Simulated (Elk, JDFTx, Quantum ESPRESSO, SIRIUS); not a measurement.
**One calculation of Ta, 4 ways**

```
Ta
1.0
    -1.65128    1.65128    1.65128
     1.65128   -1.65128    1.65128
     1.65128    1.65128   -1.65128
Ta
1
Cartesian
  0.0000 0.0000 0.0000
```

Alike in all runs: task equation of state; functional PBEsol; k mesh 11 × 11 × 11; occupations fermi-dirac, width 0.05 eV; no spin polarisation; no spin-orbit coupling.

| program and potentials | plane-wave cutoff (eV) | notes | equilibrium volume (Å³/atom) | bulk modulus (GPa) |
| --- | --- | --- | --- | --- |
| JDFTx, PseudoDojo-SR-PBEsol-0.4.1-standard with smoothed tails | 789 | - | 17.64 | 211.6 |
| SIRIUS, all-electron FP-LAPW, apw+lo standard | - | - | 17.61 | 211.2 |
| Quantum ESPRESSO, PseudoDojo 0.4.1 SR PBEsol standard | 789 | - | 17.64 | 211.5 |
| Elk, all-electron APW+lo, large basis | - | - | 17.62 | 211.5 |

The equilibrium volume spans 17.61 (SIRIUS, all-electron FP-LAPW, apw+lo standard) to 17.64 Å³/atom (Quantum ESPRESSO, PseudoDojo 0.4.1 SR PBEsol standard), with all-electron results at 17.61 to 17.62. The bulk modulus spans 211.2 (SIRIUS, all-electron FP-LAPW, apw+lo standard) to 211.6 GPa (JDFTx, PseudoDojo-SR-PBEsol-0.4.1-standard with smoothed tails), with all-electron results at 211.2 to 211.5. For a metal such a mesh isn't converged, which the comparison doesn't need.

Differences between rows come from potentials, basis sets and numerical settings, since the functional is the same but for its coding. Runs on potential files found faulty are left out.

Wall time: PBEsol equation of state in Quantum ESPRESSO, 52 s on one thread, on Arm Neoverse V1. The hosts were shared with other jobs, which can slow a run. The version of Quantum ESPRESSO was 7.5.
